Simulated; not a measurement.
# SnSe2: gaps at several levels of theory, part 2 of 2

How do gap and band edges of SnSe2 move from rung to rung, and at what price?

DFT PBE+D3(BJ), scalar-relativistic, plane waves, PAW. Earlier steps stand in the parts before. Steps at another level of theory say so in their titles or inputs.

## 4. Levels with PBE+D3(BJ), spin-orbit coupling

Contents of input.yaml:

```yaml
crystal:
  lattice:
    - [3.8380776574, 0.0, 0.0]
    - [-1.9190388287, 3.323872753, 0.0]
    - [0.0, 0.0, 6.0146785256]
  atoms:
    - { symbol: Sn, position: [0.0, 0.0, 0.0] }
    - { symbol: Se, position: [0.3333333333, 0.6666666667, 0.2650914421] }
    - { symbol: Se, position: [0.6666666667, 0.3333333333, 0.7349085579] }
basis:
  ecutwfc: 420
kpoints:
  mp_grid: { grid: [12, 12, 6] }
  band_path:
    path:
      - [0.0, 0.0, 0.0]
      - [0.5, 0.0, 0.0]
      - [0.3333333333, 0.3333333333, 0.0]
      - [0.0, 0.0, 0.5]
      - [0.5, 0.0, 0.5]
      - [0.3333333333, 0.3333333333, 0.5]
      - [-0.075521, 0.148438, 0.0]
      - [0.0, 0.434896, 0.338542]
    npoints: 1
hamiltonian:
  xc: pbe
  dispersion: d3bj
scf:
  occupations: { method: gaussian, width: 0.02 }
  n_extra_bands: 8
output:
  eigenvalues: true
magnetization:
  noncollinear: true
  spin_orbit: true
```

Launch:

```sh
> dft run input.yaml --threads 2 --pin off --max-ram 5120MiB --backend cpu --events-out ev --progress --plain --runs-dir out
```

Log:

```text
Warning: RAYON_NUM_THREADS=2 ignored (pool sized by the plan → 2); use --threads N
scf.n_extra_bands = 8 over 46 filled bands (N_el = 46.0): the run solves 54 bands
Engine: dft, x86_64-unknown-linux-gnu
Pseudopotentials: kind: paw_fr
Pseudopotential: Sn, paw_fr, valence charge 14, recommended cutoff 420 eV (normal), Sn.paw#standard-fr
Pseudopotential: Se, paw_fr, valence charge 16, recommended cutoff 420 eV (normal), Se.paw#standard-fr
Functional definition: PBE
  parameter kappa = 0.804
  parameter beta = 0.06672455060314922
  exchange = pbe_x(kappa = kappa, mu = beta*pi^2/3)
  correlation = pbe_c(beta = beta)
non-collinear run that drives no moment, with spin-orbit: no starting moment large enough to seed its density (crystal.atoms[].spin), no starting occupations that ask for one, no magnetisation constraint and no magnetic field, so the semilocal B_xc is pinned to zero
Crystal: 3 atoms, lattice volume = 76.731 Å³
Basis set: ecut = 420 eV, 1485 PW (Γ)
Bands: 54, of which v1, the nominal top of the filled ones, is band 46 counted from 1 (45 counted from 0)
Symmetry: 12 space group operations + 12 with time reversal
Magnetic group: BNS 164.86 (UNI 1316), of the structure as read, at distance tolerance 4.2e-5 Å
k-points: 100 of 864
Projection manifold: j_resolved (fully-relativistic pseudo-atomic orbitals)
Non-local potential: Sn, projectors of the file, l = 0: 2, l = 1: 4, l = 2: 4, l = 3: 4
Non-local potential: Se, projectors of the file, l = 0: 2, l = 1: 4, l = 2: 6, l = 3: 2
PAW form: soft (Blöchl's): semilocal exchange-correlation on the pseudo side does not see the compensation charge
PAW one-centre angular grid: Sn, 590 points (default); XC on 64 Gauss nodes
PAW one-centre angular grid: Se, 590 points (default); XC on 96 Gauss nodes
Initial density: superposition of atomic densities (chi_scale 0.1, normalization cell, long waves kept (reshape's long-wave potential 0.08 eV rms))
Initial wavefunctions: pseudopotential atomic-orbital guess
Functional: x = pbe(κ = 0.804, μ = 0.2195149727645171), c = pbe(β = 0.06672455060314922)
SCF iter   1: F=—  HF=-16967.300052 eV  |F-HF|=—  |Δ(HF+E_count)|=         —  Δρ=3.40e-2  dr2=1.61e0  dr2_m=0.00e0 (ungated)  ethr=3.10e-3  |M|=0.00e0 ∫|m|=0.00e0 μB  |m|>n=0.0e0 m-floor=0.0e0 τ_xc=0.0e0  β_m=0.30  ⟨swp⟩=8.8  Hψ=13089  notcnv=0
preconditioner: auto → Resta (q_TF=auto, 2.505 Å⁻¹)  ε∞=4.4  [insulator: Δε(μ)=0.231 eV  Ē_g=9.255 eV  σ=0.020 eV  W_gap=1.00  n_scr=22 (ndim 8)  ℏωp=17.0 eV  f_vac=0.024  D(μ)=0.00/eV (n_scr^D=0)  ε∞_Penn≈4.4]
spin=Noncollinear: Resta preconditioning applied to the charge; magnetization (m_x, m_y, m_z) channels mix plain (no charge-response kernel on spin).
SCF iter   2: F=—  HF=-16967.060953 eV  |F-HF|=—  |Δ(HF+E_count)|=   2.39e-1  Δρ=2.37e-2  dr2=6.63e-1  dr2_m=0.00e0 (ungated)  ethr=3.10e-3  |M|=0.00e0 ∫|m|=0.00e0 μB  |m|>n=0.0e0 m-floor=0.0e0 τ_xc=0.0e0  β_m=0.59  ⟨swp⟩=2.0  Hψ=3430  notcnv=0  defer=340
SCF iter   3: F=—  HF=-16966.896375 eV  |F-HF|=—  |Δ(HF+E_count)|=   1.65e-1  Δρ=5.40e-3  dr2=1.72e-2  dr2_m=0.00e0 (ungated)  ethr=1.44e-3  |M|=0.00e0 ∫|m|=0.00e0 μB  |m|>n=0.0e0 m-floor=0.0e0 τ_xc=0.0e0  β_m=0.68  ⟨swp⟩=2.6  Hψ=3392  notcnv=0  defer=340
SCF iter   4: F=—  HF=-16966.895852 eV  |F-HF|=—  |Δ(HF+E_count)|=   5.22e-4  Δρ=1.29e-3  dr2=1.70e-3  dr2_m=0.00e0 (ungated)  ethr=3.74e-5  |M|=0.00e0 ∫|m|=0.00e0 μB  |m|>n=0.0e0 m-floor=0.0e0 τ_xc=0.0e0  β_m=0.72  ⟨swp⟩=3.1  Hψ=5433  notcnv=0  defer=342
SCF iter   5: F=—  HF=-16966.896643 eV  |F-HF|=—  |Δ(HF+E_count)|=   7.90e-4  Δρ=5.13e-4  dr2=2.47e-4  dr2_m=0.00e0 (ungated)  ethr=3.68e-6  |M|=0.00e0 ∫|m|=0.00e0 μB  |m|>n=0.0e0 m-floor=0.0e0 τ_xc=0.0e0  β_m=0.86  ⟨swp⟩=2.0  Hψ=3557  notcnv=0  defer=342
SCF iter   6: F=—  HF=-16966.896970 eV  |F-HF|=—  |Δ(HF+E_count)|=   3.28e-4  Δρ=1.48e-4  dr2=1.95e-5  dr2_m=0.00e0 (ungated)  ethr=5.36e-7  |M|=0.00e0 ∫|m|=0.00e0 μB  |m|>n=0.0e0 m-floor=0.0e0 τ_xc=0.0e0  β_m=0.78  ⟨swp⟩=2.0  Hψ=4886  notcnv=0  defer=342
SCF iter   7: F=—  HF=-16966.896985 eV  |F-HF|=—  |Δ(HF+E_count)|=   1.42e-5  Δρ=5.66e-5  dr2=2.61e-6  dr2_m=0.00e0 (ungated)  ethr=4.23e-8  |M|=0.00e0 ∫|m|=0.00e0 μB  |m|>n=0.0e0 m-floor=0.0e0 τ_xc=0.0e0  β_m=0.89  ⟨swp⟩=2.0  Hψ=4913  notcnv=0  defer=342
SCF iter   8: F=—  HF=-16966.896992 eV  |F-HF|=—  |Δ(HF+E_count)|=   7.25e-6  Δρ=1.27e-5  dr2=2.78e-7  dr2_m=0.00e0 (ungated)  ethr=5.68e-9  |M|=0.00e0 ∫|m|=0.00e0 μB  |m|>n=0.0e0 m-floor=0.0e0 τ_xc=0.0e0  β_m=0.94  ⟨swp⟩=2.0  Hψ=3329  notcnv=0  defer=342
SCF iter   9: F=-16966.896992 eV  HF=-16966.896992 eV  |F-HF|=3.25e-8  |Δ(HF+E_count)|=   5.00e-7  Δρ=3.62e-6  dr2=1.66e-8  dr2_m=0.00e0 (ungated)  ethr=2.17e-10  |M|=0.00e0 ∫|m|=0.00e0 μB  |m|>n=0.0e0 m-floor=0.0e0 τ_xc=0.0e0  ⟨swp⟩=9.3  Hψ=8936  notcnv=0
SCF 1 converged in 9 iterations: F = -16966.896992 eV  dr2 = 1.66e-8
NSCF: frozen V_eff on 8 k-points
SCF converged after 9 iterations
Magnetization: |M| = 0.0000 μB,  M = (+0.0000, +0.0000, +0.0000) μB
Absolute magnetization: 0.0000 μB (∫|m|)
  site 0: m = (+0.0000, +0.0000, +0.0000) μB, |m| = 0.0000 μB  (R = 1.13 Å)
  site 1: m = (+0.0000, +0.0000, +0.0000) μB, |m| = 0.0000 μB  (R = 1.13 Å)
  site 2: m = (+0.0000, +0.0000, +0.0000) μB, |m| = 0.0000 μB  (R = 1.13 Å)
Free energy (F): -16966.896992 eV
Harris-Foulkes:  -16966.896992 eV  (|F-HF|=3.25e-8)
Internal energy: -16966.896992 eV  (E = F + TS)
E sigma→0 (E₀):  -16966.896992 eV
Fermi energy:    8.601609 eV
--- Per-component energies (eV) ---
  E_band       = -851.563904
  E_kinetic    = 424.736297
  E_local      = -5862.852871  (includes V_loc(G=0)·N_el)
  E_nonlocal   = -1221.689887
  E_hartree    = 3012.348786
  E_xc         = -590.028823
  E_vxc        = -291.303068  (∫ρ·V_xc dr)
  E_paw        = -7966.618418  (= ΣΔE_a)
  E_vpaw       = 74.846950  (= ΣTr[D̂ρ^β])
  E_aug_tail   = -0.001204  (compensation charges beyond the density's cutoff)
  E_ewald      = -4761.698848
  E_disp       = -1.092024  (pairwise vdW)
  E_smearing   = -0.000000  (= −TS)
  E_closure    = 0.000000  (closes the sum)
  Σ components = -16966.896992   (vs F -16966.896992, Δ=0.00e0)
--- Band table (eV; the first three rows and the last of 100) ---
  k-point 0: bands = ["-39.1246", "-39.1246", "-39.1244", "-39.1244", "-39.1051", "-39.1051", "-39.1047", "-39.1047", "-38.2351", "-38.2351", "-38.2351", "-38.2351", "-38.2189", "-38.2189", "-38.2183", "-38.2183", "-38.2099", "-38.2099", "-38.2095", "-38.2095", "-13.5852", "-13.5852", "-13.5646", "-13.5646", "-12.5614", "-12.5614", "-12.5329", "-12.5329", "-12.5251", "-12.5251", "-5.5442", "-5.5442", "-3.8493", "-3.8493", "1.9010", "1.9010", "7.4292", "7.4292", "7.6934", "7.6934", "7.8414", "7.8414", "7.9713", "7.9713", "8.3276", "8.3276", "9.1161", "9.1161", "11.2757", "11.2757", "12.6732", "12.6732", "13.0966", "13.0966"]
  k-point 1: bands = ["-39.1246", "-39.1246", "-39.1244", "-39.1244", "-39.1051", "-39.1051", "-39.1047", "-39.1047", "-38.2351", "-38.2351", "-38.2351", "-38.2351", "-38.2189", "-38.2189", "-38.2183", "-38.2183", "-38.2098", "-38.2098", "-38.2095", "-38.2095", "-13.5852", "-13.5852", "-13.5646", "-13.5646", "-12.5614", "-12.5614", "-12.5329", "-12.5329", "-12.5251", "-12.5251", "-5.4873", "-5.4873", "-3.9675", "-3.9675", "2.1320", "2.1320", "7.2419", "7.2419", "7.6531", "7.6531", "7.7686", "7.7686", "7.7810", "7.7810", "8.0665", "8.0665", "9.7704", "9.7704", "11.2710", "11.2710", "12.5787", "12.5787", "12.9921", "12.9921"]
  k-point 2: bands = ["-39.1245", "-39.1245", "-39.1245", "-39.1245", "-39.1050", "-39.1050", "-39.1048", "-39.1048", "-38.2351", "-38.2351", "-38.2351", "-38.2351", "-38.2188", "-38.2188", "-38.2184", "-38.2184", "-38.2098", "-38.2098", "-38.2096", "-38.2096", "-13.5852", "-13.5852", "-13.5645", "-13.5645", "-12.5614", "-12.5614", "-12.5329", "-12.5329", "-12.5250", "-12.5250", "-5.3454", "-5.3454", "-4.2239", "-4.2239", "2.6698", "2.6698", "6.4005", "6.4005", "7.4014", "7.4014", "7.6963", "7.6963", "7.9008", "7.9008", "8.1852", "8.1852", "10.4648", "10.4648", "11.2207", "11.2207", "12.3999", "12.3999", "12.7963", "12.7963"]
  k-point 99: bands = ["-39.1243", "-39.1243", "-39.1242", "-39.1242", "-39.1048", "-39.1048", "-39.1048", "-39.1048", "-38.2348", "-38.2348", "-38.2347", "-38.2347", "-38.2187", "-38.2187", "-38.2186", "-38.2186", "-38.2095", "-38.2095", "-38.2095", "-38.2095", "-13.5778", "-13.5778", "-13.5715", "-13.5715", "-12.5567", "-12.5567", "-12.5510", "-12.5510", "-12.5114", "-12.5114", "-3.5608", "-3.5608", "-3.5498", "-3.5498", "1.0894", "1.0894", "4.0610", "4.0610", "4.0629", "4.0629", "4.5301", "4.5301", "7.9223", "7.9223", "8.0190", "8.0190", "10.5900", "10.5900", "12.4625", "12.4625", "12.6598", "12.6598", "14.0620", "14.0620"]
```

Run time: 43 s. Hardware: 2 threads of Intel Xeon at 2.70GHz, shared host; peak memory 0.93 GiB.

Levels at named points, in eV from the top of the last band filled by count:

| point | band 44 | band 45 | band 46 | band 47 | band 48 | band 49 |
| --- | --- | --- | --- | --- | --- | --- |
| Γ | -0.47 | -0.11 | -0.11 | 0.68 | 0.68 | 2.84 |
| M | -1.74 | -0.43 | -0.43 | 1.08 | 1.08 | 3.43 |
| K | -2.03 | -1.98 | -1.98 | 0.72 | 0.72 | 6.06 |
| A | -0.48 | -0.20 | -0.20 | 2.36 | 2.36 | 2.68 |
| L | -1.23 | -0.96 | -0.96 | 0.57 | 0.57 | 3.84 |
| H | -0.51 | -0.42 | -0.42 | 2.15 | 2.15 | 4.03 |
| top* | -0.66 | 0.00 | 0.00 | 1.78 | 1.78 | 3.56 |
| bottom* | -1.24 | -0.84 | -0.84 | 0.33 | 0.33 | 4.00 |

* Points where the relaxation's level has its edges, typed into the path; another level's edges can lie beside them.

## 5. The ladder

| level | k mesh | gap (eV) | least direct gap (eV) | top at | bottom at | CPU time (s) |
| --- | --- | --- | --- | --- | --- | --- |
| PBE+D3(BJ) | 12×12×6 | 0.34 | 0.84 | (-0.08, 0.15, 0.00) | (0.00, 0.43, 0.34) | 12 |
| r2SCAN | 12×12×6 | 0.62 | 1.24 | (-0.08, 0.15, 0.00) | (0.00, 0.43, 0.34) | 27 |
| PBE+D3(BJ), spin-orbit coupling | 12×12×6 | 0.33 | 0.79 | (-0.08, 0.15, 0.00) | (0.00, 0.43, 0.34) | 85 |

Gaps are by band count over the mesh and the named points; a gap of 0 means that the bands overlap or touch.

## 6. What came out

This closing draws on all 2 parts.

```
                            quantity              value
                     gap, PBE+D3(BJ)  0.34 eV, indirect
                         gap, r2SCAN  0.62 eV, indirect
gap, PBE+D3(BJ), spin-orbit coupling  0.33 eV, indirect
```

**Reading.** The gap runs from 0.33 eV (PBE+D3(BJ), spin-orbit coupling) to 0.62 eV (r2SCAN). PBE+D3(BJ), spin-orbit coupling took about 6.9 times the CPU time of PBE+D3(BJ), on unlike meshes where the table says so.

These are semilocal Kohn-Sham gaps, which aren't the measured quantity. Such gaps usually fall short of the measured ones.
